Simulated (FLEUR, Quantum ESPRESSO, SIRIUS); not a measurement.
# Programs and potentials compared: the equilibrium volume of 10 crystals

The same calculation (PBEsol, Γ-centred k mesh with a spacing near 0.25 Å⁻¹, Fermi-Dirac smearing of 0.05 eV, no spin-orbit coupling) was run on each cell with:

- A: Quantum ESPRESSO, GBRV 1.5 PBEsol, cutoffs 612 to 925 eV
- B: SIRIUS, PseudoDojo 0.4.1 PBEsol standard (scalar relativistic), cutoffs 983 to 1307 eV
- C: FLEUR, all-electron

Volumes are energy minima over scaled cells at fixed shape and fractions. Among the elements in a form other than the usual one at room conditions: Sn, Sb. Not every cell is the stable form of its formula. Spin polarisation and spin-orbit coupling are off unless named. Started with parallel moments: Co.

| crystal | A (Å³/atom) | B (Å³/atom) | C (Å³/atom) |
| --- | --- | --- | --- |
| BN (P6_3mc, 4 atoms) | 5.886 | 5.885 | 5.877 |
| MgB2 (P6/mmm, 3 atoms) | 9.495 | 9.511 | 9.484 |
| Co (P6_3/mmc, 2 atoms) | 10.395 | 10.369 | 10.360 |
| KTaO3 (Pm-3m) | 12.693 | 12.583 | 12.662 |
| WSi2 (I4/mmm, 3 atoms) | 13.368 | 13.366 | 13.367 |
| TiAu (Pm-3m) | 16.625 | 16.640 | 16.655 |
| ZnS (P6_3mc, 4 atoms) | 19.299 | 19.256 | 19.273 |
| As (R-3m, 2 atoms) | 21.744 | 21.626 | 21.607 |
| Sn (Im-3m) | 25.961 | 26.043 | 25.995 |
| Sb (Fm-3m) | 26.210 | 26.192 | 26.152 |

Against the all-electron result, the mean absolute deviation is A 0.22, B 0.17 %. The largest single deviation is +0.63 %, for As in A. The figures use the values as printed. The all-electron reference has errors of its own basis, so a deviation may be partly its. Meshes of this size aren't converged for metals, which the comparison doesn't need. The functional is the same throughout, so these differences measure potentials, basis sets and numerical settings.

Wall-clock times, where recorded: PBEsol equation of state in Quantum ESPRESSO (10 runs), 31 s to 5.8 min each on 2 MPI ranks. They ran on various AMD EPYC, Arm Neoverse and Intel Xeon processors. Each time covers all that its run computed. The hosts were shared with other jobs. The version of Quantum ESPRESSO was 7.5.
